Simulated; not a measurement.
Crystal: BaO.

```
Ba O
1.0
     0.00000    2.75000    2.75000
     2.75000    0.00000    2.75000
     2.75000    2.75000    0.00000
Ba O
1 1
Direct
  0.00000 0.00000 0.00000
  0.50000 0.50000 0.50000
```

Base run:

| Item | Value |
| --- | --- |
| Program | unnamed code |
| Functional | LDA |
| Potentials or basis | built-in PAW |
| Cutoff | 420 eV (not typed: the program's choice for these potentials) |
| k mesh | 8 × 8 × 8 |
| Occupations | fermi-dirac, width 0.05 eV |
| Spin | no spin polarisation |

Its results: band gap on the k mesh 1.83 eV, direct; pressure -2.9 GPa.

Problem. The run is repeated on the same cell with these changes: functional from LDA to r2SCAN; cutoff from 420 eV (not typed: the program's choice for these potentials) to 500 eV (not typed: the program's choice for these potentials). What comes out?

Solution. Band gap on the k mesh 2.29 eV, direct; pressure 1.9 GPa.

r2SCAN gives the wider gap, since meta-GGAs in the generalised Kohn-Sham scheme recover part of the derivative discontinuity.

Caveats: spin-orbit coupling is left out, which moves the levels of the heavy elements; the PAW data sets come from PBE, with cores solved anew for the run's functional, which leaves a small shift of forces and pressure.

Wall times with 2 atoms in the input: r2SCAN band structure, 1.4 s on 2 threads of AMD EPYC 9R45 (Zen 5); LDA band structure, 1.9 s on 2 threads of Arm Neoverse V2. The times give a sense of scale, and aren't a controlled comparison. The hosts were shared, so the times are rough. The program was a development build.
